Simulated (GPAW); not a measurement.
# GaAs (F-43m) in GPAW: a series of runs

The runs below take GaAs through single point, with PBE, PBE0, HSEsol, HSE06.

Program: GPAW 26.7.0. These are calculated values, not measurements. Logs are shortened: lines on timing, memory, paths and dates and some standing lists are left out, and cuts for length are marked. The log counts tension as positive stress, the text compression.

## 1. The crystal as given

The structure is cubic, space group F-43m (No. 216). Conventional cell: a = 5.654 Å, b = 5.654 Å, c = 5.654 Å, α = 90.00°, β = 90.00°, γ = 90.00°. As (site symmetry -43m) has 4 Ga at 2.45 Å as nearest neighbours. Ga (site symmetry -43m) is surrounded by 4 As at 2.45 Å.

## 2. Single point, PBE

run.py

```python
from ase.dft.bandgap import bandgap
from ase.io import read, write
from ase.units import GPa
from gpaw import GPAW, PW

atoms = read('GaAs.cif')

calc = GPAW(mode=PW(700),
            xc='PBE',
            kpts={'size': (8, 8, 8), 'gamma': True},
            occupations={'name': 'fermi-dirac', 'width': 0.05},
            nbands=11,
            convergence={'density': 1e-05, 'energy': 1e-05},
            maxiter=50,
            txt='gpaw.txt')
atoms.calc = calc
energy = atoms.get_potential_energy()
forces = atoms.get_forces()
stress = atoms.get_stress()
calc.write('gs.gpw')
write('result.traj', atoms)
print(f'Energy: {energy:.6f} eV')
print('Forces (eV/A):')
print(forces.round(4))
print('Stress (GPa):', (stress / GPa).round(3))
print('Fermi level:', round(calc.get_fermi_level(), 4), 'eV')
print(f'Gap: {bandgap(calc)[0]:.4f} eV, direct: {bandgap(calc, direct=True)[0]:.4f} eV')
```

GaAs.cif

```cif
data_GaAs
_cell_length_a 3.99776961
_cell_length_b 3.99776961
_cell_length_c 3.99776961
_cell_angle_alpha 60.00000000
_cell_angle_beta 60.00000000
_cell_angle_gamma 60.00000000
_space_group_name_H-M_alt 'P1'
_space_group_name_Hall 'P 1'
_space_group_IT_number 1
loop_
_space_group_symop_operation_xyz
'x,y,z'
loop_
_atom_site_label
_atom_site_type_symbol
_atom_site_symmetry_multiplicity
_atom_site_Wyckoff_symbol
_atom_site_fract_x
_atom_site_fract_y
_atom_site_fract_z
_atom_site_occupancy
As1 As 1 a 0.7500000000 0.7500000000 0.7500000000 1
Ga1 Ga 1 a 0.0000000000 0.0000000000 0.0000000000 1
```

Potentials or basis: GPAW PAW data sets (gpaw-data 1.2.1), pw.

The run is started by

```sh
OMP_NUM_THREADS=1 python run.py
```

gpaw.txt:

```text
__  _  _
 | _ |_)|_||  |
 |__||  | ||/\| - 26.7.0

Input parameters:
  mode=PW(ecut=700.0),
  convergence={'density': 1e-05, 'energy': 1e-05},
  kpts=MonkhorstPack(size=(8, 8, 8), gamma=True),
  maxiter=50,
  nbands=11,
  occupations=Occupations(name='fermi-dirac', width=0.05),
  xc=XC(name='PBE')

Diagonalizing LCAO Hamiltonian
Converting LCAO to pw mode

                         As

       Ga

Atoms  # Å, Bohr magnetons
|   | symbol |        x |        y |        z |    initial magnetic moments |
|---|--------|----------|----------|----------|-----------------------------|
| 0 |     As | 5.996654 | 3.462170 | 2.448124 | ( 0.0000,  0.0000,  0.0000) |
| 1 |     Ga | 0.000000 | 0.000000 | 0.000000 | ( 0.0000,  0.0000,  0.0000) |

Unit cell  # Å
| periodic |        x |        y |        z |  lengths |    angles |
|----------|----------|----------|----------|----------|-----------|
|      yes | 3.997770 | 0.000000 | 0.000000 | 3.997770 | 60.000000 |
|      yes | 1.998885 | 3.462170 | 0.000000 | 3.997770 | 60.000000 |
|      yes | 1.998885 | 1.154057 | 3.264165 | 3.997770 | 60.000000 |

Number of symmetries: 24
Symmetry operations  # r_c * U_cc + t_c -> r_c
|    | kind |            matrix            |
|----|------|------------------------------|
|  0 |  E   |  1, 0, 0,  0, 1, 0,  0, 0, 1 |
|  1 |  σ   |  1, 0, 0,  0, 0, 1,  0, 1, 0 |
|  2 |  σ   |  1, 0,-1,  0, 1,-1,  0, 0,-1 |
|  3 |  C3  |  1, 0,-1,  0, 0,-1,  0, 1,-1 |
|  4 |  C3  |  1,-1, 0,  0,-1, 1,  0,-1, 0 |
|  5 |  σ   |  1,-1, 0,  0,-1, 0,  0,-1, 1 |
|  6 |  σ   |  0, 1, 0,  1, 0, 0,  0, 0, 1 |
|  7 |  C3  |  0, 1, 0,  0, 0, 1,  1, 0, 0 |
|  8 |  C2  |  0, 1,-1,  1, 0,-1,  0, 0,-1 |
|  9 |  S4  |  0, 1,-1,  0, 0,-1,  1, 0,-1 |
| 10 |  C3  |  0, 0, 1,  1, 0, 0,  0, 1, 0 |
| 11 |  σ   |  0, 0, 1,  0, 1, 0,  1, 0, 0 |
| 12 |  S4  |  0, 0,-1,  1, 0,-1,  0, 1,-1 |
| 13 |  C3  |  0, 0,-1,  0, 1,-1,  1, 0,-1 |
| 14 |  S4  |  0,-1, 1,  1,-1, 0,  0,-1, 0 |
| 15 |  C2  |  0,-1, 1,  0,-1, 0,  1,-1, 0 |
| 16 |  C3  |  0,-1, 0,  1,-1, 0,  0,-1, 1 |
| 17 |  S4  |  0,-1, 0,  0,-1, 1,  1,-1, 0 |
| 18 |  S4  | -1, 1, 0, -1, 0, 1, -1, 0, 0 |
| 19 |  C3  | -1, 1, 0, -1, 0, 0, -1, 0, 1 |
| 20 |  C3  | -1, 0, 1, -1, 1, 0, -1, 0, 0 |
| 21 |  S4  | -1, 0, 1, -1, 0, 0, -1, 1, 0 |
| 22 |  σ   | -1, 0, 0, -1, 1, 0, -1, 0, 1 |
| 23 |  C2  | -1, 0, 0, -1, 0, 1, -1, 1, 0 |

BZ-sampling:
  Number of BZ points: 512
  Number of IBZ points: 29

  Monkhorst-Pack size: [8, 8, 8]
  Monkhorst-Pack shift: [0.0625, 0.0625, 0.0625]

K-points  # in reciprocal-cell coordinates
|     |                                coordinates |     weight |
|-----|--------------------------------------------|------------|
|   0 | (  0.00000000,   0.00000000,   0.00000000) | 0.00195312 |
|   1 | (  0.12500000,   0.12500000,   0.00000000) | 0.01171875 |
|   2 | (  0.12500000,   0.12500000,   0.12500000) | 0.01562500 |
|   3 | (  0.25000000,   0.12500000,   0.12500000) | 0.02343750 |
|   4 | (  0.25000000,   0.25000000,   0.00000000) | 0.01171875 |
|   5 | (  0.25000000,   0.25000000,   0.12500000) | 0.04687500 |
|   6 | (  0.25000000,   0.25000000,   0.25000000) | 0.01562500 |
|   7 | (  0.37500000,   0.25000000,  -0.37500000) | 0.04687500 |
|   8 | (  0.37500000,   0.25000000,   0.12500000) | 0.04687500 |
|   9 | (  0.37500000,   0.25000000,   0.25000000) | 0.04687500 |
| ... |                                            |            |
|  28 | (  0.50000000,   0.50000000,   0.50000000) | 0.00781250 |

Plane wave coefficients: 1924
Cutoff: 700.0 eV

Spin-components: 1 (collinear spins)
Bands:           11
Projectors:      10
Spin-degeneracy: 2
Datatype:        complex128

Parallelization:
  kpt:    1
  domain: 1
  band:   1

Density:
  Valence electrons: 8.0
  Components: 1
  Grid points: [25 25 25]
  Charge: 0.0  # |e|

Potential:
  Grid points: [25 25 25]

species:
  As:
    name:    Arsenic
    Z:       33.0
    valence: 5
    core:    28
    charge:  0.0  # [|e|]
    compensation charges:
      type: gauss
      rc: 0.33  # [Å]
      lmax: 2
    cutoffs:
      filter: 1.87  # [Å]
      core: 2.96  # [Å]
    projectors
    | kind |    occ | energy [eV] | rcut [Å] |
    |------|--------|-------------|----------|
    |   4s |  2.000 |     -14.487 |    1.058 |
    |   4p |  3.000 |      -5.196 |    1.058 |
    |    s |        |      12.725 |    1.058 |
    |    p |        |      22.016 |    1.058 |
    |    d |        |       0.000 |    1.058 |

    Using partial waves for As as LCAO basis

  Ga:
    name:    Gallium
    Z:       31.0
    valence: 3
    core:    28
    charge:  0.0  # [|e|]
    compensation charges:
      type: gauss
      rc: 0.37  # [Å]
      lmax: 2
    cutoffs:
      filter: 2.06  # [Å]
      core: 4.17  # [Å]
    projectors
    | kind |    occ | energy [eV] | rcut [Å] |
    |------|--------|-------------|----------|
    |   4s |  2.000 |      -8.945 |    1.164 |
    |   4p |  1.000 |      -2.580 |    1.164 |
    |    s |        |      18.266 |    1.164 |
    |    p |        |      24.631 |    1.164 |
    |    d |        |       0.000 |    1.164 |

    Using partial waves for Ga as LCAO basis

Reference energy: -114387.645129  # eV

eigensolver:
  PPCG
  Converge bands: occupied
  niter=2

density mixing:
  MSR1-Mixer
  Pratt-step length: 0.05
  Maximum mixing coefficient: 0.75
  Old densities: 10
  SVD Regularization: 0.005
  Good broyden scale: 1.0
  Trust region scale: 1.0
  Backstep threshold: 4.0
  History deletion threshold: 6.0
  Fourier metric: weight=20.0, sigma=0.015

occupation numbers:
  Fermi-Dirac:
    width: 0.0500  # eV

poisson solver:
  ecut: 5600.0  # eV

xc functional:
  name: PBE with 2 nearest neighbor stencil

convergence criteria:
- Maximum integral of absolute [dens]ity change: 1e-05 electrons / valence electron
- Maximum [total energy] change in last 3 cyles: 1e-05 eV / valence electron
- Maximum integral of absolute [eigenst]ate change: 4e-08 eV^2 / valence electron
maximum number of iterations: 50

SCF iterations
|iter     | |      energy | eigst |  dens |
|---------|-|-------------|-------|-------|
|iter:   1| |   -8.317592 | -0.64 |       |
|iter:   2| |   -8.300330 | -3.01 | -0.89 |
|iter:   3| |   -8.227694 | -2.21 | -0.92 |
|iter:   4| |   -8.229468 | -3.80 | -1.52 |
|iter:   5| |   -8.229722 | -4.70 | -2.05 |
|iter:   6| |   -8.229739 | -6.02 | -2.81 |
|iter:   7| |   -8.229740c| -7.47c| -3.55 |
|iter:   8| |   -8.229740c| -8.53c| -4.10 |
|iter:   9| |   -8.229740c| -9.25c| -5.40c|

Converged in 9 steps
Energy contributions relative to reference atoms: (reference = -114387.645129)

Energy contributions:
  Kinetic:          26.958267
  Coulomb:         -23.849546
  Zero:              0.019690
  External:          0.000000
  Xc:              -11.358144
  Entropy:          -0.000014
  Spinorbit:         0.000000
  ----------------------------
  Free energy:      -8.229747
  Extrapolated:     -8.229740

dipole moment: (-15.511057, -8.955313, -6.332363)  # |e|*Ang

Fermi level: 5.244
Eigenvalues  # (at kpt = [0.000, 0.000, 0.000])
| band index |      eig [eV] | occ [0-2] |
|------------|---------------|-----------|
|          0 |        -7.775 |     2.000 |
|          1 |         4.921 |     1.997 |
|          2 |         4.921 |     1.997 |
|          3 |         4.921 |     1.997 |
|          4 |         5.508 |     0.010 |
|          5 |         8.695 |     0.000 |
|          6 |         8.695 |     0.000 |
|          7 |         8.695 |     0.000 |
|          8 |        12.577 |     0.000 |
|          9 |        15.009 |     0.000 |
|         10 |        15.009 |     0.000 |

Gap: 0.587 eV
Transition (v -> c):
  (s=0, k=0, n=3, [0.00, 0.00, 0.00]) -> (s=0, k=0, n=4, [0.00, 0.00, 0.00])
No difference between direct/indirect transitions

Forces  # eV/Ang
|        x |        y |       z |
|----------|----------|---------|
| -0.00000 | -0.00000 | 0.00000 |  # As   0
|  0.00000 | -0.00000 | 0.00000 |  # Ga   1

Stress tensor  # eV/Ang^3
|         x |         y |         z |
|-----------|-----------|-----------|
| -0.027043 |  0.000000 |  0.000000 |
|  0.000000 | -0.027043 |  0.000000 |
|  0.000000 |  0.000000 | -0.027043 |

# Writing to gs.gpw (mode='')
```

Wall time 12 s (1 thread of Arm Neoverse V1, shared host); peak memory 0.16 GiB.

What came out:

```yaml
Free_energy: -8.2297 eV
Pressure: 4.3 GPa
Band_gap_on_the_k_mesh: 0.59 eV, direct
```

(Part 1 of 3 ends here.)
